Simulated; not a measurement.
Theory: DFT PBE, scalar-relativistic, plane waves, PAW. All cells share a 420 eV cutoff and Γ-centred k meshes spaced at most about 0.3 Å⁻¹ (about 0.25 or finer for metals, 2π included). No spin polarisation.

Each guess is relaxed in cell and atoms at zero pressure, on a coarse mesh first where it starts far from rest and then on a converged one. The steps can't lower the symmetry of the start, but it can rise. Energies are static (0 K, no zero-point motion).

This guess for BeAu isn't its lowest structure:

```
Be Au
1.0
     0.00000    2.27453    2.27453
     2.27453    0.00000    2.27453
     2.27453    2.27453    0.00000
Be Au
1 1
Direct
  0.00000 0.00000 0.00000
  0.50000 0.50000 0.50000
```

Problem. What does it relax into?

Solution. Fm-3m at 11.8 Å³/atom → Fm-3m (rock salt type) at 14.3 Å³/atom. Conventional cell: a = 4.855 Å. Be has 6 Au at 2.43 Å; Au has 6 Be at 2.43 Å.

```
CELL_PARAMETERS angstrom
0.00000 2.42755 2.42755
2.42755 0.00000 2.42755
2.42755 2.42755 0.00000
ATOMIC_POSITIONS crystal
Be 0.00000 0.00000 0.00000
Au 0.50000 0.50000 0.50000
```

Problem. Compare it with the lowest BeAu structure at this level.

Solution. It lies 244 meV/atom above the lowest of the 6 forms computed, a structure that the Crystallography Open Database (COD) lists, of the FeSi (B20) type. Space group P2_13 (No. 198), cubic, a = 4.713 Å. Be is surrounded by 7 Au at 2.51–2.53 Å and 6 Be at 2.91 Å; Au is surrounded by 7 Be at 2.51–2.53 Å and 6 Au at 2.91 Å. That form has 13.1 Å³/atom and no gap on its mesh, nor has the guess's end. Counting all near atoms (those within 1.25 times the shortest distance at each site; a plus sign parts nearer from farther groups), the guess's end has Be 6, Au 6 and the lowest form has Be 7+6, Au 7+6.

Spin–orbit coupling, which can matter for Au, is left out. Some structure types and database cells were kept out of the candidates from the start, so a known form may be missing.
